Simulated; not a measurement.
## TiO: how the plane-wave cutoff moves the results

These are results of DFT PBEsol, scalar-relativistic, plane waves, PAW, not measurements.

```xyz
4
Lattice="2.8515 -0.0187 0.0253 -1.4419 2.5007 -0.0140 0.0494 -0.0031 5.6367" Properties=species:S:1:pos:R:3 pbc="T T T"
Ti    0.0807    1.6698    1.4477
Ti    1.5107    0.8216    4.0807
O    -0.0420    0.1701   -0.0483
O     0.1548    0.0583    2.8007
```

| Property | Result |
| --- | --- |
| Γ-centred k-mesh | 12×12×6 |
| occupation rule | Gaussian smearing, 0.1 eV |
| spin treatment | unpolarised |
| valence charge of the PAW sets | Ti 12, O 6 |

The atoms stay fixed while the plane-wave cutoff is varied. ΔE is the energy extrapolated to zero smearing, less that of the reference run (600 eV). The cell was strained and its atoms displaced at random, so that forces don't vanish. Pressure is positive in compression and holds a correction for the finite cutoff (Pulay stress).

Times are rough; the reference took 69 s on 1 thread of Intel(R) Xeon(R) Platinum 8259CL CPU @ 2.50GHz (Skylake/Cascade Lake) (shared host), peak memory 0.87 GiB.

```
cutoff (eV)  ΔE (meV/atom) P (GPa) largest change of a force component (eV/Å) plane waves at Γ  wall time (s)
        200           5701   -18.36                                       0.709               271             20
        250           1474   -14.87                                       0.644               369             22
        300            313    -9.25                                       0.039               459             28
        350           53.1    -9.83                                       0.009               623             35
        420           3.83   -10.01                                       0.001               797             41
        600           0.00   -10.01                                       0.000              1335             69
```

This form isn't the usual stable structure of the compound.

9 further runs of this set didn't finish or converge.